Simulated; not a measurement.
Runs of the program on HfS2. The structure is trigonal, space group P-3m1 (No. 164). Conventional cell: a = 3.640 Å, b = 3.640 Å, c = 6.056 Å, α = 90.00°, β = 90.00°, γ = 120.00°. Hf (site symmetry -3m) is surrounded by 6 S at 2.54 Å. S (site symmetry 3m) is surrounded by 3 Hf at 2.54 Å. The cell is a database's computed one.

```csv
task,level,potentials or basis,spin,U,cell,k mesh,cutoff (eV),smearing,start of the occupations,double counting,hubbard projectors,basis xc grid,other functionals evaluated on the density,basis error allowed,other keys,gap on the mesh (eV),pressure (GPa),relaxed volume (Å³/atom),largest force (eV/Å)
single point,r2SCAN+D3(BJ)+U,"all-electron LAPW, scalar-relativistic",off,Hf d U = 6 eV,as given,-,255,methfessel-paxton 0.05 eV,auto,fll,ortho-atomic,2,"LDA, revPBE, BLYP",0.001 eV/atom,basis.xc_grid = 2,2.73,(a),-,0.50
projected density of states,PBEsol,"all-electron LAPW, point nuclei","collinear, ferromagnetic start",-,volume scaled by 1.15,8 × 8 × 5,228,fermi-dirac 0.1 eV,-,-,-,-,-,0.001 eV/atom,-,1.22,-11.0,-,1.41
relaxation of cell and atoms,PBEsol+U,"all-electron LAPW, inner shells corrected to Dirac's equation",off,Hf d U = 5.3 eV,relaxed,8 × 8 × 5,-,fermi-dirac 0.05 eV,auto,amf,ortho-atomic,-,-,0.002 eV/atom,-,1.35,0.0,22.52,-
single point,RPBE+D3(BJ)+U,"all-electron LAPW, relativistic spinors","SOC, no magnetisation",Hf d U = 6 eV,as given,6 × 6 × 4,255,gaussian 0.1 eV,auto,fll,ortho-atomic,-,-,0.001 eV/atom,scf.algorithm = density_mixing,2.42,-1.3,-,0.23
relaxation of cell and atoms,PBEsol+D3(BJ)+U,"all-electron LAPW, scalar-relativistic",off,Hf d U = 6.2 eV,relaxed from: cell stretched,8 × 8 × 5,-,cold 0.1 eV,auto,fll,atomic,-,-,0.001 eV/atom,scf.convergence.dr2_threshold = 1e-08,(b),0.0,21.27,-
```

Task: Estimate the missing entries.

Result: (a) 6.0; (b) 1.32.

Caveats: U is the effective U less J, on atomic orbitals that reach past the spheres (some runs); spin-orbit coupling is left out, which moves the levels of the heavy elements (some runs); this functional lacks dispersion, which binds the layers, so the pressure and a relaxed spacing across them are unreliable (some runs); an odd mesh through Γ misses points on the zone boundary, where band edges often lie (some runs); the dispersion damping was fitted for another functional or another form of the correction (some runs); the starting moments weren't kept (some runs).

A k mesh can miss the band edges, and rows without SOC leave out spin-orbit coupling on Hf.

The runs don't all hold the same shells in valence.

Runs at the PBE level aren't shown here.

Cost: 5 timed runs behind this (inputs of 3 atoms) took 5.7 to 78 s of wall time each (median 24 s), on 2 threads of AMD EPYC 9R45 (Zen 5) or Intel Xeon Platinum 8375C (Ice Lake). Of these: r2SCAN+D3(BJ)+U single point, 5.7 s; PBEsol+U cell relaxation, 19 s; RPBE+D3(BJ)+U single point with spin-orbit coupling, 24 s; PBEsol+D3(BJ)+U cell relaxation, 78 s. Launch command of the longest: `dft run input.yaml --threads 2 --pin off --max-ram 5120MiB --backend cpu --events-out ev --progress --plain --runs-dir out`. Each time covers all that its run computed. The hosts were shared, so the times are rough. The program was a development build.
